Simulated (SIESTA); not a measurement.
TiAg under changes of volume

One of the cells (17.487 Å³/atom); the others are scaled copies at fixed shape and fractional positions:

```xyz
4
Lattice="2.9230 0.0000 0.0000 0.0000 2.9230 0.0000 0.0000 0.0000 8.1866" Properties=species:S:1:pos:R:3 pbc="T T T"
Ag    1.4615    0.0000    5.1309
Ag    0.0000    1.4615    3.0556
Ti    1.4615    0.0000    0.9538
Ti    0.0000    1.4615    7.2327
```

The cell comes from a database or a generator and needn't be the stable form of this composition.

| Quantity | Value |
| --- | --- |
| Program | SIESTA 5.4.2 |
| Functional | PBEsol |
| Potentials or basis | PseudoDojo 0.4 standard (PBEsol files) |
| Basis | DZP (energy shift 0.003 Ry; two zetas on semicore shells) |
| Grid cutoff | 800 Ry |
| Energy shift | 0.003 Ry |
| k mesh | 9 × 9 × 4 |
| Occupations | fermi-dirac, width 0.05 eV |
| Spin | no spin polarisation |

```csv
volume (Å³/atom),energy over the lowest point (meV/atom),pressure (GPa),largest force (eV/Å)
16.115,?,?,?
16.458,0.00,1.2,0.061
16.801,0.41,-1.5,0.055
17.487,16.43,-5.8,0.148
17.830,31.16,-7.7,0.196
18.173,49.55,-9.3,0.242
```

Question: What does the run at 16.115 Å³/atom give?

Answer: Energy over the lowest point 5.72 meV/atom; pressure 4.2 GPa; largest force 0.057 eV/Å.

Worked out: A Birch-Murnaghan fit of order 3 (a polynomial in V^(-2/3)) to the other rows has its minimum at 16.60 Å³/atom with B0 = V·E''(V) = 127 GPa and B' = 4.4 at fixed shape and positions, which overstates the stiffness. It gives 5.53 meV/atom at 16.115 Å³/atom, against the run's 5.72, and -dE/dV = 4.1 GPa, against 4.2.

Energies are extrapolated to zero smearing.

Caveats: short orbitals over semicore shells can move pressures by several GPa; the basis of atomic orbitals isn't converged, which shifts pressures, moduli and gaps.

Cost: 6 timed runs behind this (PBEsol single point; inputs of 4 atoms) needed 96 s to 2.1 min of wall time each (median 2 min), on one thread of Intel Xeon 6975P-C (Granite Rapids). Launch command of the longest: `siesta TiAg.fdf > TiAg.out 2>&1`. The hosts were shared with other jobs, which can slow a run.
